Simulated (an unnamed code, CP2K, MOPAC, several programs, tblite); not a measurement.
What each method gives for CsHgCl3 (Pm-3m)

CsHgCl3 (started from an entry of an open crystallographic database), relaxed with r2SCAN in the unnamed code, was computed with several methods. The symmetry is Pm-3m (No. 221, cubic); a = 5.322 Å in the conventional setting, 30.16 Å³ an atom. Cs has 12 Cl at 3.76 Å; Hg has 6 Cl at 2.66 Å; Cl has 2 Hg at 2.66 Å and 4 Cs at 3.76 Å. Calculated for a static, non-magnetic cell.

```cif
data_structure
_symmetry_space_group_name_H-M 'Pm-3m'
_symmetry_Int_Tables_number 221
_cell_length_a 5.3225
_cell_length_b 5.3225
_cell_length_c 5.3225
_cell_angle_alpha 90.000
_cell_angle_beta 90.000
_cell_angle_gamma 90.000
_cell_volume 150.78
loop_
_atom_site_label
_atom_site_type_symbol
_atom_site_symmetry_multiplicity
_atom_site_Wyckoff_symbol
_atom_site_fract_x
_atom_site_fract_y
_atom_site_fract_z
_atom_site_occupancy
Cs1 Cs 1 a 0.00000 0.00000 0.00000 1
Hg1 Hg 1 b 0.50000 0.50000 0.50000 1
Cl1 Cl 3 c 0.00000 0.50000 0.50000 1
```

Gaps and times are for a single point on this cell; volume and bulk modulus come from each method's own relaxation or energy curve at fixed shape. Times are rough, from shared hosts (Arm Neoverse V1), and each method has its own mesh and cell size. GFN1-xTB (tblite): levels, charges or heat of formation failed a check of plausibility, so no values are given. PM6 (MOPAC), PM7 (MOPAC), GFN1-xTB (tblite), GFN2-xTB (tblite) treat a cluster of cells at its zone centre, which samples few k points: where these miss a band edge, the gap comes out too large for that reason alone. Gaps from k meshes are read at a limited set of points (mesh, symmetry points, PBE's band edges), so each method's own least gap may be somewhat smaller. xTB and the PM methods were fitted mostly to molecules, and can miss a solid's gap by electronvolts. Minimal bases can be far off for gaps. d marks a direct gap, i an indirect one (no mark: not told apart), a dash a value that wasn't computed or didn't pass its checks.

| method | kind | gap (eV) | own volume (Å³/atom) | bulk modulus (GPa) | atoms computed | processor time |
| --- | --- | --- | --- | --- | --- | --- |
| light PBE (260 eV, its own mesh) | light plane-wave | overlap 0.43 | – | – | 5 | 1.6 s |
| GFN1-xTB (tblite) | tight binding | – | – | – | 40 | – |
| GFN2-xTB (tblite) | tight binding | 0.29 | – | – | 40 | – |
| PM7 (MOPAC) | semi-empirical | 4.47 | – | – | 40 | – |
| PM6 (MOPAC) | semi-empirical | 7.41 | – | – | 40 | – |
| PBE | semilocal | overlap 0.56 | 31.41 | 28 | 5 | 6.6 s |
| PBE/SZV (CP2K) | small basis | overlap 0.71 | – | – | 5 | – |
| r2SCAN | semilocal | overlap 0.12 | 30.16 | 34 | 5 | 17 s |
| PBE/DZVP (CP2K) | small basis | overlap 0.58 | 31.72 | 28 | 5 | – |

Volumes against r2SCAN's: PBE +4.2 %, PBE/DZVP (CP2K) +5.2 %.

With PBE and r2SCAN the bands overlap or touch, or nearly. Semilocal functionals can close a real gap, so this doesn't show a metal; small gaps of other methods may in turn close between the points read or with spin-orbit coupling, and the solid may be a semimetal.

Spin-orbit coupling is left out; in compounds of Pb, Bi, Tl or Hg it can lower a gap by up to about 1 eV, split its edges or invert the bands.
